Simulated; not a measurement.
# Strain response of GeI$_{2}$

All numbers below come from DFT PBE, scalar-relativistic, plane waves, PAW. Run with 420 eV cutoff, 9×9×4 k-mesh, Gaussian smearing of 0.02 eV, no spin polarisation.

Starting point, cell and atoms relaxed:

```yaml
crystal:
  lattice:
    - [4.30287, 0.00000, 0.00000]
    - [-2.15143, 3.72639, 0.00000]
    - [0.00000, 0.00000, 7.78120]
  atoms:
    - { symbol: Ge, position: [0.00000, 0.00000, 0.00000] }
    - { symbol: I, position: [0.33333, 0.66667, 0.22395] }
    - { symbol: I, position: [0.66667, 0.33333, 0.77605] }
```

Deformation: c alone is stretched, the rest of the cell is held and the atoms relax, all within the symmetry that the strain leaves. Energies are extrapolated to zero smearing. Gaps are Kohn–Sham gaps over the whole zone.

Spin-orbit coupling is left out, which matters for the bands and energies of heavy elements.

| strain (%) | ΔE (meV/atom) | a (Å) | b (Å) | c (Å) | gap (eV) |
| --- | --- | --- | --- | --- | --- |
| -3.0 | 0.2 | 4.303 | 4.303 | 7.548 | 2.00 |
| -2.0 | 0.1 | 4.303 | 4.303 | 7.626 | 2.00 |
| -1.0 | 0.0 | 4.303 | 4.303 | 7.703 | 2.01 |
| +0.0 | 0.0 | 4.303 | 4.303 | 7.781 | 2.01 |
| +1.0 | 0.0 | 4.303 | 4.303 | 7.859 | 2.02 |
| +2.0 | 0.1 | 4.303 | 4.303 | 7.937 | 2.02 |
| +3.0 | 0.2 | 4.303 | 4.303 | 8.015 | 2.03 |

Question: What stiffness (1/V) d²E/dε² at zero strain does a cubic fit over all points give?

Answer: A cubic fit gives (1/V) d²E/dε² = 2 GPa at zero strain (the elastic constant along c at held a and b).

Question: How fast does the gap move with strain on either side?

Answer: 4 meV per percent on the compressed side and 4 meV per percent on the stretched side; it is indirect at -1.0 %, indirect at zero and indirect at +1.0 %.

Timing: 14 of the runs behind this (inputs of 3 atoms) took 9.9 to 36 s of wall time each (median 31 s), on one thread (processor not recorded). Among them: PBE single point, 9.9 s; PBE relaxation (6 runs), 27 to 29 s each. Each time covers all that its run computed. The program was a development build.
